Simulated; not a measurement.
# Si24SN31: the cost of one run

Method: DFT, PBE, plane-wave PAW, default files, scalar-relativistic, as far as a step names no other.

### 1 The starting structure

Symmetry: P1, No. 1, triclinic system. The conventional cell has a = 7.752 Å, b = 7.752 Å, c = 11.238 Å, α = 90.00°, β = 90.00°, γ = 120.00°. Around Si (site symmetry 1) lie 4 N at 1.73 to 1.75 Å. Si (site symmetry 1) has 4 N at 1.72 to 1.74 Å as nearest neighbours. Only part of the 56 independent sites is listed.

Coordinates:

```xyz
56
Lattice="7.7522 0.0000 0.0000 -3.8761 6.7136 0.0000 0.0000 0.0000 11.2377" Properties=species:S:1:pos:R:3 pbc="T T T"
Si   -1.5734    3.8240    1.1035
Si   -1.5734    3.8240    6.7224
Si    0.2223    6.1642    1.1035
Si    0.2223    6.1642    6.7224
Si    6.4357    1.1224    5.5541
Si    6.4357    1.1224   11.1730
Si    4.0984    0.5494    3.9130
Si    4.0984    0.5494    9.5318
Si   -0.3138    1.7014    2.7447
Si   -0.3138    1.7014    8.3635
Si   -2.2458    6.1347    2.7447
Si   -2.2458    6.1347    8.3635
Si    1.3511    3.4390    1.1035
Si    1.3511    3.4390    6.7224
Si    2.5596    5.5912    2.7447
Si    2.5596    5.5912    8.3635
Si    5.2272    3.2746    3.9130
Si    5.2272    3.2746    9.5318
Si    2.3027    2.8896    3.9130
Si    2.3027    2.8896    9.5318
Si    3.5623    5.0123    5.5541
Si    3.5623    5.0123   11.1730
Si    1.6303    0.5789    5.5541
Si    1.6303    0.5789   11.1730
S     1.1586    2.6183    2.6356
N     1.1586    2.6183    8.2545
N    -2.1879    4.4011    2.6356
N    -2.1879    4.4011    8.2545
N     1.6882    2.3125    5.4451
N     1.6882    2.3125   11.0639
N     1.0293    6.4078    2.6356
N     1.0293    6.4078    8.2545
N     0.0000    0.0000    5.5571
N     0.0000    0.0000   11.1759
N     6.5042    2.1130    4.1290
N     6.5042    2.1130    9.7478
N     0.0000    0.0000    2.7477
N     0.0000    0.0000    8.3665
N     3.8761    2.2379    3.6003
N     3.8761    2.2379    9.2191
N     2.6281    4.6006    1.3196
N     2.6281    4.6006    6.9384
N     4.9054    0.3058    5.4451
N     4.9054    0.3058   11.0639
N     5.0347    4.0953    5.4451
N     5.0347    4.0953   11.0639
N     0.0000    4.4758    0.7908
N     0.0000    4.4758    6.4097
N    -1.2059    2.1373    1.3196
N    -1.2059    2.1373    6.9384
N     2.4539    0.0243    4.1290
N     2.4539    0.0243    9.7478
N     2.6702    4.5763    4.1290
N     2.6702    4.5763    9.7478
N    -1.4222    6.6893    1.3196
N    -1.4222    6.6893    6.9384
```

Atom 25 of the input is the impurity.

### 2 Single point at the given positions

input.yaml reads:

```yaml
crystal:
  lattice:
    - [7.7522441986, 0.0, 0.0]
    - [-3.8761220993, 6.7136404124, 0.0]
    - [0.0, 0.0, 11.2377039182]
  atoms:
    - { symbol: Si, position: [0.08183856, 0.56959356, 0.09819859] }
    - { symbol: Si, position: [0.08183856, 0.56959356, 0.59819859] }
    - { symbol: Si, position: [0.487755, 0.91816144, 0.09819859] }
    - { symbol: Si, position: [0.487755, 0.91816144, 0.59819859] }
    - { symbol: Si, position: [0.91376937, 0.16718716, 0.494239635] }
    - { symbol: Si, position: [0.91376937, 0.16718716, 0.994239635] }
    - { symbol: Si, position: [0.56959356, 0.08183856, 0.34819859] }
    - { symbol: Si, position: [0.56959356, 0.08183856, 0.84819859] }
    - { symbol: Si, position: [0.08623063, 0.25341779, 0.244239635] }
    - { symbol: Si, position: [0.08623063, 0.25341779, 0.744239635] }
    - { symbol: Si, position: [0.16718716, 0.91376937, 0.244239635] }
    - { symbol: Si, position: [0.16718716, 0.91376937, 0.744239635] }
    - { symbol: Si, position: [0.43040644, 0.512245, 0.09819859] }
    - { symbol: Si, position: [0.43040644, 0.512245, 0.59819859] }
    - { symbol: Si, position: [0.74658221, 0.83281284, 0.244239635] }
    - { symbol: Si, position: [0.74658221, 0.83281284, 0.744239635] }
    - { symbol: Si, position: [0.91816144, 0.487755, 0.34819859] }
    - { symbol: Si, position: [0.91816144, 0.487755, 0.84819859] }
    - { symbol: Si, position: [0.512245, 0.43040644, 0.34819859] }
    - { symbol: Si, position: [0.512245, 0.43040644, 0.84819859] }
    - { symbol: Si, position: [0.83281284, 0.74658221, 0.494239635] }
    - { symbol: Si, position: [0.83281284, 0.74658221, 0.994239635] }
    - { symbol: Si, position: [0.25341779, 0.08623063, 0.494239635] }
    - { symbol: Si, position: [0.25341779, 0.08623063, 0.994239635] }
    - { symbol: S, position: [0.34445222, 0.39000089, 0.23453444], spin: 1.0 }
    - { symbol: "N", position: [0.34445222, 0.39000089, 0.73453444] }
    - { symbol: "N", position: [0.04554867, 0.65554778, 0.23453444] }
    - { symbol: "N", position: [0.04554867, 0.65554778, 0.73453444] }
    - { symbol: "N", position: [0.39000089, 0.34445222, 0.48453444] }
    - { symbol: "N", position: [0.39000089, 0.34445222, 0.98453444] }
    - { symbol: "N", position: [0.60999911, 0.95445133, 0.23453444] }
    - { symbol: "N", position: [0.60999911, 0.95445133, 0.73453444] }
    - { symbol: "N", position: [0.0, 0.0, 0.494504035] }
    - { symbol: "N", position: [0.0, 0.0, 0.994504035] }
    - { symbol: "N", position: [0.99637858, 0.31473305, 0.367422725] }
    - { symbol: "N", position: [0.99637858, 0.31473305, 0.867422725] }
    - { symbol: "N", position: [0.0, 0.0, 0.244504035] }
    - { symbol: "N", position: [0.0, 0.0, 0.744504035] }
    - { symbol: "N", position: [0.6666666667, 0.3333333333, 0.320373635] }
    - { symbol: "N", position: [0.6666666667, 0.3333333333, 0.820373635] }
    - { symbol: "N", position: [0.68164553, 0.68526695, 0.117422725] }
    - { symbol: "N", position: [0.68164553, 0.68526695, 0.617422725] }
    - { symbol: "N", position: [0.65554778, 0.04554867, 0.48453444] }
    - { symbol: "N", position: [0.65554778, 0.04554867, 0.98453444] }
    - { symbol: "N", position: [0.95445133, 0.60999911, 0.48453444] }
    - { symbol: "N", position: [0.95445133, 0.60999911, 0.98453444] }
    - { symbol: "N", position: [0.3333333333, 0.6666666667, 0.070373635] }
    - { symbol: "N", position: [0.3333333333, 0.6666666667, 0.570373635] }
    - { symbol: "N", position: [0.00362142, 0.31835447, 0.117422725] }
    - { symbol: "N", position: [0.00362142, 0.31835447, 0.617422725] }
    - { symbol: "N", position: [0.31835447, 0.00362142, 0.367422725] }
    - { symbol: "N", position: [0.31835447, 0.00362142, 0.867422725] }
    - { symbol: "N", position: [0.68526695, 0.68164553, 0.367422725] }
    - { symbol: "N", position: [0.68526695, 0.68164553, 0.867422725] }
    - { symbol: "N", position: [0.31473305, 0.99637858, 0.117422725] }
    - { symbol: "N", position: [0.31473305, 0.99637858, 0.617422725] }
magnetization:
  spin_polarized: true
kpoints:
  mp_grid: { grid: [3, 3, 2] }
scf:
  occupations: { method: fermi_dirac, width: 0.01 }
hamiltonian:
  xc: pbe
  pseudopotentials: { kind: paw }
output:
  forces: true
  stress: true
  populations: true
  efg:
    quadrupole_moments_barn: { S: -0.0694, "N": 0.02044 }
    contact_densities: true
```

Launch:

```bash
dft run input.yaml --threads 4 --pin off --max-ram 8192MiB --backend cpu --events-out ev --progress --plain --runs-dir out
```

Q: Estimate wall time and peak memory on 4 threads of Intel Xeon 6975P-C (Granite Rapids), shared host.

About 82 s, with a peak of 3.2 GiB.
